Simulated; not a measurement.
Guessed and relaxed cells of Sr₂ZrO₄

The guess for Sr₂ZrO₄ was made by a generator: random cell by space group and Wyckoff sites (P6/mmm, No. 191). The dimensions are guesses.

start:

Space group P6/mmm (No. 191). a = 4.941 Å, b = 4.941 Å, c = 6.048 Å, α = 90.00°, β = 90.00°, γ = 120.00°
```tsv
atom	site	symmetry	x	y	z
Sr	2d	-6m2	0.3333	0.6667	0.5000
Zr	1a	6/mmm	0.0000	0.0000	0.0000
O	4h	3m.	0.3333	0.6667	0.1217
```

Theory: DFT PBE, scalar-relativistic, plane waves, PAW. Cutoff 420 eV, Gaussian smearing, Γ-centred meshes. Cell and atoms relax first on a coarse mesh and then on a finer one. In between, the cell is made exact in the group found at 0.06 Å. In metals the finer mesh still leaves noise of several meV/atom or more. The steps can't lower the symmetry of their start. Collinear spin is switched on along the way, since trial moments persisted in a coarse test.

end:

Space group P6/mmm (No. 191). a = 4.979 Å, b = 4.979 Å, c = 5.888 Å, α = 90.00°, β = 90.00°, γ = 120.00°
| atom | site | symmetry | x | y | z |
| --- | --- | --- | --- | --- | --- |
| Sr | 2d | -6m2 | 0.3333 | 0.6667 | 0.5000 |
| Zr | 1a | 6/mmm | 0.0000 | 0.0000 | 0.0000 |
| O | 4h | 3m. | 0.3333 | 0.6667 | 0.1200 |

The symmetry stays P6/mmm (No. 191). The volume per atom shrinks by 1.1 %, from 18.3 to 18.1 Å³. The shortest distance goes from 1.47 Å (O–O) to 1.41 Å (O–O).

```yaml
Volume_per_atom: 18.06 Å³
Density: 4.34 g/cm³
Energy_over_the_elements: −0.19 eV/atom
Gap_on_the_12×12×6_mesh_of_the_7-atom_cell: 0 eV (a metal)
Net_moment_per_atom: 0.14 μB
Moment_by_site: Zr 0.7 μB
```

Formation energies are uncorrected and refer to the elements' standard structures at the same level (O₂ as a molecule).

The last run used collinear spin and Gaussian smearing of 0.10 eV. The magnetic state reached may not be the lowest. A structure relaxed within its symmetry needn't be a true minimum. In all, the 4 runs took 8.5 min on 1 thread of Arm Neoverse V1 (shared host). Another cell of Sr2ZrO4 relaxed alike but without spin, in I4/mmm (a Materials Project cell), lies 2.91 eV/atom lower, so this cell isn't the stable form at this level.
